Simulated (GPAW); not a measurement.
The system is InP.

```
In P
1.0
     4.16811    0.00000    0.00000
    -2.08406    3.60969    0.00000
     0.00000    0.00000    6.83999
In P
2 2
Cartesian
  0.0000 2.4065 0.0013
  2.0841 1.2032 3.4213
  0.0000 2.4065 2.5637
  2.0841 1.2032 5.9837
```

Measurements of this composition are mostly on another form, of space group No. 216.

Base run:

```yaml
Program: GPAW 26.7.0
Functional: PBE
Potentials_or_basis: GPAW PAW data sets (gpaw-data 1.2.1)
Cutoff: 450 eV
Basis: pw
k_mesh: 6 × 6 × 3
Occupations: fermi-dirac, width 0.05 eV
Spin: no spin polarisation
```

Its results: band gap on the k mesh 0.65 eV, direct; pressure 0.4 GPa; largest force 0.004 eV/Å.

Question: The run is repeated on the same cell with these changes: potentials or basis from GPAW PAW data sets (gpaw-data 1.2.1) to PAW data sets generated in the run's folder for this functional; cutoff from 450 eV to 600 eV; k mesh from 6 × 6 × 3 to 5 × 5 × 3. What comes out?

Answer: Band gap on the k mesh 0.65 eV, direct; pressure 1.5 GPa; largest force 0.007 eV/Å.

Caveats: spin-orbit coupling is left out, which moves the levels of the heavy elements; the cutoff is short for stress and forces, so pressures can be off by a GPa or more (some runs).

Wall-clock times with 4 atoms in the input: PBE single point, 20 s; PBE band structure, 84 s. They ran on one thread of Intel Xeon Platinum 8488C (Sapphire Rapids). Each time covers all that its run computed. The hosts were shared with other jobs, which can slow a run.
